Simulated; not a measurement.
A crystal relaxed with r2SCAN+rVV10 has space group P-3m1 (No. 164) and a = 3.174 Å, c = 4.524 Å.

```
atom  site       x       y       z
  Zn    1a  0.0000  0.0000  0.0000
   H    2d  0.3333  0.6667  0.4414
  Xx    2d  0.3333  0.6667  0.2282
```

With r2SCAN the valence top lies at M and the conduction bottom at Γ, 3.20 eV higher; the smallest vertical gap, at Γ, is 3.47 eV. HSE06 gives an indirect gap of 4.56 eV, from M to Γ; the least direct gap is 4.89 eV at Γ. Meshes: r2SCAN 12×12×6, HSE06 6×6×4. r2SCAN's ε∞ is 3.2 along x and y, 3.0 along z.

Q: Which element is Xx?
A. Se
B. S
C. Te
D. O

A: D. Xx is O: ZnO2H2 (P-3m1) from a database structure. Zn has 6 O at 2.10 Å; H has 1 O at 0.96 Å; O has 1 H at 0.96 Å and 3 Zn at 2.10 Å.

The values are computed, spin-unpolarised, and not measurements.

The meshes of the hybrids are coarse, so their gaps aren't converged to the digits shown.

Run times: 8 timed runs behind this (inputs of 5 atoms) took 13 s to 3.3 min of wall time each (median 92 s), on 4 threads of Intel Xeon at 2.5 GHz (Skylake/Cascade Lake). The hosts were shared, and the program was a development build.
